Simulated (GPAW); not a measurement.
Wanted: an ASE script for a GPAW 26.7.0 run.

```yaml
Task: dielectric tensor
Functional: RPBE
Potentials_or_basis: the program's PAW data sets (release 1.2.1) made for this functional
Cutoff: 400 eV
Basis: pw
k_mesh: 7 × 7 × 4
Occupations: fermi-dirac, width 0.001 eV
Spin: no spin polarisation
Response_ecut: 80 eV
Maxiter: 150
Response_k_mesh: 16 × 16 × 9
Response_bands: 43
Kernels: "[\"RPA\"]"
Coarser_k_mesh: 16 × 16 × 9
```

Crystal: SnS2 (Berndtite-2T).

```
CELL_PARAMETERS angstrom
3.63900 0.00000 0.00000
-1.81950 3.15147 0.00000
0.00000 0.00000 5.86800
ATOMIC_POSITIONS crystal
Sn 0.00000 0.00000 0.00000
S 0.66667 0.33333 0.75000
S 0.33333 0.66667 0.25000
```

These files were run (other wordings do the same):

run.py

```python
import numpy as np
from ase import Atoms
from ase.dft.bandgap import bandgap
from ase.io import write
from gpaw import GPAW, PW
from gpaw.response.df import DielectricFunction

atoms = Atoms(['Sn', 'S', 'S'],
              cell=[[3.639, 0.0, 0.0],
                    [-1.8195, 3.1514664444, 0.0],
                    [0.0, 0.0, 5.868]],
              scaled_positions=[[0.0, 0.0, 0.0],
                                [0.6666666667, 0.3333333333, 0.75],
                                [0.3333333333, 0.6666666667, 0.25]],
              pbc=True)

calc = GPAW(mode=PW(400),
            xc='RPBE',
            kpts={'size': (7, 7, 4), 'gamma': True},
            occupations={'name': 'fermi-dirac', 'width': 0.001},
            nbands=24,
            convergence={'density': 1e-06},
            maxiter=150,
            txt='gpaw.txt')
atoms.calc = calc
energy = atoms.get_potential_energy()
calc.write('gs.gpw')
write('result.traj', atoms)
print(f'Energy: {energy:.6f} eV')
print('Fermi level:', round(calc.get_fermi_level(), 4), 'eV')
print(f'Gap: {bandgap(calc)[0]:.4f} eV, direct: {bandgap(calc, direct=True)[0]:.4f} eV')

for size in [(16, 16, 9)]:
    name = 'x'.join(str(n) for n in size)
    dense = calc.fixed_density(kpts={'size': size, 'gamma': True},
                               nbands=49, convergence={'bands': 43, 'eigenstates': 1e-7},
                               update_fermi_level=True, txt=f'dense-{name}.txt')
    dense.write(f'{name}.gpw', mode='all')
    df = DielectricFunction(f'{name}.gpw', frequencies=np.array([0.0]), hilbert=False, eta=0.001,
                            ecut=80, nbands=43, intraband=False, txt=f'df-{name}.txt')
    for xc in ['RPA']:
        for direction in ['x', 'y', 'z', [0, 1, 1], [1, 0, 1], [1, 1, 0]]:
            e0, e = df.get_macroscopic_dielectric_constant(xc=xc, direction=direction)
            print(f'{name} {xc} {direction}: {e0:.4f} without, {e:.4f} with local fields')
```

Potentials or basis: the program's PAW data sets (release 1.2.1) made for this functional, pw.

Launch:

```bash
$ OMP_NUM_THREADS=1 python run.py
```

It gave:

| Property | Result |
| --- | --- |
| Band gap on the k mesh | 1.56 eV, indirect (least direct gap 2.02 eV) |
| Electronic dielectric tensor (diagonal) | 7.53, 7.53, 5.45 |

Caveat: the long-wavelength limit can be off by a per cent or two; spin-orbit coupling is left out, which moves the levels of the heavy elements; an odd mesh through Γ misses points on the zone boundary, where band edges often lie.

Wall time 4.6 min on 1 thread of AMD EPYC 7B13 (Zen 3), on a shared host, peak memory 0.59 GiB.
